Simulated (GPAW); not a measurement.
Crystal: TiPd.

```
Pd Ti
1.0
     3.18000    0.00000    0.00000
     0.00000    3.18000    0.00000
     0.00000    0.00000    3.18000
Pd Ti
1 1
Direct
  0.00000 0.00000 0.00000
  0.50000 0.50000 0.50000
```

| Item | Value |
| --- | --- |
| Program | GPAW 26.7.0 |
| Task | relaxation of cell and atoms |
| Functional | PBEsol |
| Potentials or basis | PAW data sets generated in the run's folder for this functional |
| Cutoff | 600 eV |
| Basis | pw |
| k mesh | 8 × 8 × 8 |
| Occupations | fermi-dirac, width 0.05 eV |
| Spin | no spin polarisation |

At the start: pressure -6.8 GPa; volume 16.08 Å³/atom.

How do energy, volume and symmetry change on relaxing?

Over 4 steps the energy falls by 13.2 meV/atom and the volume is 15.39 Å³/atom (-4.3 %); space group Pm-3m (No. 221, to 0.05 Å).

Step by step:
```tsv
step	energy change (eV)	largest force (eV/Å)	pressure (GPa)	volume (Å³)
1	0.0000	0.0000	-6.81	32.16
2	-0.0154	0.0000	-4.69	31.69
3	-0.0261	0.0000	0.30	30.73
4	-0.0263	0.0000	-0.01	30.78
```

Final structure:
```yaml
crystal:
  lattice:
    - [3.13394, 0.00000, 0.00000]
    - [0.00000, 3.13394, 0.00000]
    - [0.00000, 0.00000, 3.13394]
  atoms:
    - { symbol: Pd, position: [0.00000, 0.00000, 0.00000] }
    - { symbol: Ti, position: [0.50000, 0.50000, 0.50000] }
```

Caveat: the real-space grid changes only in steps as the cell moves.

Time and hardware: the PBEsol cell relaxation behind this (2 atoms in its input) took 85 s on one thread of Arm Neoverse V1. The host was shared, so the time is rough.
